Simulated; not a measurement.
## NaTiS₂, settings compared

Launch command:

```bash
dft run input.yaml --threads 1 --pin off --max-ram 2560MiB --backend cpu --events-out ev --progress --plain --runs-dir out
```

Input:

```yaml
crystal:
  lattice:
    - [1.721214, 2.981227, 0.0]
    - [-1.721214, 2.981227, 0.0]
    - [-1.721214, 0.993739, 6.807452]
  atoms:
    - { symbol: Ti, position: [0.0, 0.0, 0.0] }
    - { symbol: Na, position: [0.5, 0.0, 0.5] }
    - { symbol: S, position: [0.274, 0.452, 0.822] }
    - { symbol: S, position: [0.726, 0.548, 0.178] }
  symmetry: { tolerance: 0.0003 }
kpoints:
  mp_grid: { grid: [6, 6, 6], shift: [0, 0, 0] }
magnetization:
  spin_polarized: false
scf:
  occupations: { method: fermi_dirac }
hamiltonian:
  pseudopotentials: { kind: paw }
  xc: pbe
basis:
  ecutwfc: 420
output:
  forces: true
  stress: true
  eigenvalues: true
```

Origin of the cell: a database entry, scaled a little.

The smearing width isn't typed, so it takes its default of 0.1 eV.

Output of this run (shortened):

```
SCF iter   1: F=—  HF=-5794.825093 eV  Δρ=2.21e-3  dr2=4.72e-3
SCF iter   2: F=—  HF=-5794.823337 eV  Δρ=1.42e-3  dr2=2.22e-3
SCF iter   3: F=—  HF=-5794.822728 eV  Δρ=2.77e-4  dr2=9.28e-5
SCF iter   4: F=—  HF=-5794.822650 eV  Δρ=6.33e-5  dr2=3.91e-6
SCF iter   5: F=—  HF=-5794.822650 eV  Δρ=1.77e-5  dr2=4.04e-7
SCF iter   6: F=-5794.822650 eV  HF=-5794.822650 eV  Δρ=5.22e-6  dr2=2.75e-8
SCF 1 converged in 6 iterations: F = -5794.822650 eV  dr2 = 2.75e-8
SCF converged after 6 iterations
Free energy (F): -5794.822650 eV
Harris-Foulkes:  -5794.822650 eV  (|F-HF|=2.22e-8)
Internal energy: -5794.736231 eV  (E = F + TS)
E sigma→0 (E₀):  -5794.779441 eV
Entropy (-TS):   -0.086419 eV (-21.605 meV/atom)
Fermi energy:    9.438027 eV
--- Per-component energies (eV) ---
  E_band       = -373.122954
  E_kinetic    = 619.796774
  E_local      = -2683.412802  (includes V_loc(G=0)·N_el)
  E_nonlocal   = 179.454226
  E_hartree    = 1043.236656
  E_xc         = -336.350081
  E_vxc        = -354.549584  (∫ρ·V_xc dr)
  E_paw        = -2511.799004  (= ΣΔE_a)
  E_vpaw       = -220.891676  (= ΣTr[D̂ρ^β])
  E_aug_tail   = 0.000070  (compensation charges beyond the density's cutoff)
  E_ewald      = -2105.662070
  E_smearing   = -0.086419  (= −TS)
  Σ components = -5794.822650   (vs F -5794.822650, Δ=0.00e0)
--- Forces (eV/Å), atoms counted from 1 ---
  atom   1  Ti     0.000000     0.000000     0.000000
  atom   2  Na     0.000000    -0.000000     0.000000
  atom   3  S      0.000000     0.000001    -3.555197
  atom   4  S      0.000000    -0.000001     3.555197
  max |Σ_I F_I| component: 4.44e-16 eV/Å
--- Stress (GPa, compression-positive) ---
       15.100556       0.000000       0.000000
        0.000000      15.100556       0.000000
        0.000000       0.000000      13.820678
  P = ⅓ Tr σ = 14.6739 GPa (146.739 kbar)
```

The same input was run again with these changes:

1. `hamiltonian.dispersion` default → d4; `kpoints.mp_grid.grid` [6, 6, 6] → [4, 4, 4]
2. `hamiltonian.hubbard` default → { sites: [{ species: Ti, l: d, u_eff: 2.0 }], double_counting: fll }; `basis.ecutwfc` 420 → "44.1 Ry"
3. `kpoints.mp_grid.grid` [6, 6, 6] → [5, 5, 5]; `scf.mixing.preconditioner` default → ldos; `hamiltonian.hubbard` default → { sites: [{ species: Ti, l: d, u_eff: 5.0 }], double_counting: fll }
4. `scf.mixing.algorithm` default → msr1; `scf.mixing.beta` default → 0.2; `scf.mixing.ndim` default → 16; `basis.ecutwfc` 420 → "25.7 Ry"; `scf.eigensolver.kind` default → davidson

| run | end | SCF iterations | P (GPa) | max force component (eV/Å) | gap on mesh (eV) | moment (μB) | ΔE(σ→0) (meV/atom) |
| --- | --- | --- | --- | --- | --- | --- | --- |
| base | converged | 6 | 14.67 | 3.555 | – | – | 0 |
| 1 | converged | 6 | 12.64 | 3.584 | – | – | – |
| 2 | converged | 10 | 15.88 | 3.634 | – | – | – |
| 3 | converged | 10 | 18.08 | 3.719 | – | – | – |
| 4 | converged | 6 | 14.68 | 3.556 | – | – | 3.34 |

Energies are compared only where functional, datasets, charge and starting cell are the same.

Not properties of the system: run 1 (too coarse or loose: `kpoints.mp_grid.grid` = [4, 4, 4]), run 3 (too coarse or loose: `kpoints.mp_grid.grid` = [5, 5, 5]), run 4 (too coarse or loose: `basis.ecutwfc` = "25.7 Ry").

Caveats of the base run: no moments, though an odd count or open d shells may carry them; the database entry stands far from equilibrium and may be faulty; the k mesh is coarse if the cell is a metal.

Run 4: the cutoff lies below the datasets' advice.

The base run took 1.9 s on 1 thread of Intel(R) Xeon(R) Platinum 8488C (Sapphire Rapids), with other jobs on the host, peak memory 0.4 GiB, from the program's own first density.
